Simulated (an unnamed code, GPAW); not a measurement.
This is a calculation of Cd2SeS for GPAW 26.7.0 (ASE script). The cell comes from a database or a generator and needn't be the stable form of this composition.

The input run.py:

```python
from ase import Atoms
from ase.dft.bandgap import bandgap
from ase.io import write
from ase.units import Bohr, GPa
from gpaw import GPAW, PW, setup_paths
from gpaw.elf import elf_from_dft_calculation

setup_paths.insert(0, '.')

atoms = Atoms(['Cd', 'Cd', 'Se', 'S'],
              cell=[[4.2976524075, 0.0, 0.0],
                    [-2.1488262038, 3.7218761616, 0.0],
                    [0.0, 0.0, 7.0078730001]],
              scaled_positions=[[0.3333333333, 0.6666666667, 0.009644],
                                [0.0, 0.0, 0.490227],
                                [0.3333333333, 0.6666666667, 0.625746],
                                [0.0, 0.0, 0.122382]],
              pbc=True)

calc = GPAW(mode=PW(600),
            xc='PBEsol',
            kpts={'size': (7, 7, 4), 'gamma': True},
            occupations={'name': 'fermi-dirac', 'width': 0.05},
            nbands=31,
            convergence={'density': 1e-05, 'energy': 1e-05},
            maxiter=150,
            txt='gpaw.txt')
atoms.calc = calc
energy = atoms.get_potential_energy()
forces = atoms.get_forces()
stress = atoms.get_stress()
calc.write('gs.gpw')
write('result.traj', atoms)
print(f'Energy: {energy:.6f} eV')
print('Forces (eV/A):')
print(forces.round(4))
print('Stress (GPa):', (stress / GPa).round(3))
print('Fermi level:', round(calc.get_fermi_level(), 4), 'eV')
print(f'Gap: {bandgap(calc)[0]:.4f} eV, direct: {bandgap(calc, direct=True)[0]:.4f} eV')

# fields on the real-space grid
write('density.cube', atoms, data=calc.get_pseudo_density() * Bohr**3)
write('potential.cube', atoms, data=calc.get_electrostatic_potential())
write('elf.cube', atoms, data=elf_from_dft_calculation(calc).data)
```

Potentials or basis: PAW data sets generated in the run's folder for this functional, pw.

Command:

```sh
$ gpaw-setup -f PBEsol Cd S Se
$ OMP_NUM_THREADS=1 python run.py
```

**Question.** Set up the same calculation for the unnamed code. Potentials or basis there: all-electron LAPW, scalar-relativistic.

**Answer.** As run (cutoffs and basis follow the program's own potentials, and thresholds, step limits or extra output files can differ):

Contents of input.yaml:

```yaml
crystal:
  lattice:
    - [4.2976524075, 0.0, 0.0]
    - [-2.1488262038, 3.7218761616, 0.0]
    - [0.0, 0.0, 7.0078730001]
  atoms:
    - { symbol: Cd, position: [0.3333333333, 0.6666666667, 0.009644] }
    - { symbol: Cd, position: [0.0, 0.0, 0.490227] }
    - { symbol: Se, position: [0.3333333333, 0.6666666667, 0.625746] }
    - { symbol: S, position: [0.0, 0.0, 0.122382] }
kpoints:
  mp_grid: { grid: [7, 7, 4] }
scf:
  occupations: { method: fermi_dirac, width: 0.05 }
hamiltonian:
  xc: pbesol
  pseudopotentials: { kind: all_electron, lapw: { basis_error: 0.001 } }
output:
  forces: true
  stress: true
  eigenvalues: true
  populations: true
```

Potentials or basis: all-electron LAPW, scalar-relativistic.

Run with:

```bash
$ dft run input.yaml --threads 2 --pin off --max-ram 8192MiB --backend cpu --events-out ev --progress --plain --runs-dir out
```

Both were run:

|  | GPAW | unnamed code |
| --- | --- | --- |
| Pressure | -3.1 GPa | -2.9 GPa |

Where the unnamed code's input types no cutoff or centring, it takes its own default and a Γ-centred mesh.

Pressure is positive in compression.

Wall times with 4 atoms in the input: PBEsol single point in the unnamed code, 39 s on 2 threads, on Arm Neoverse V2. The hosts were shared with other jobs. The unnamed code was a development build.
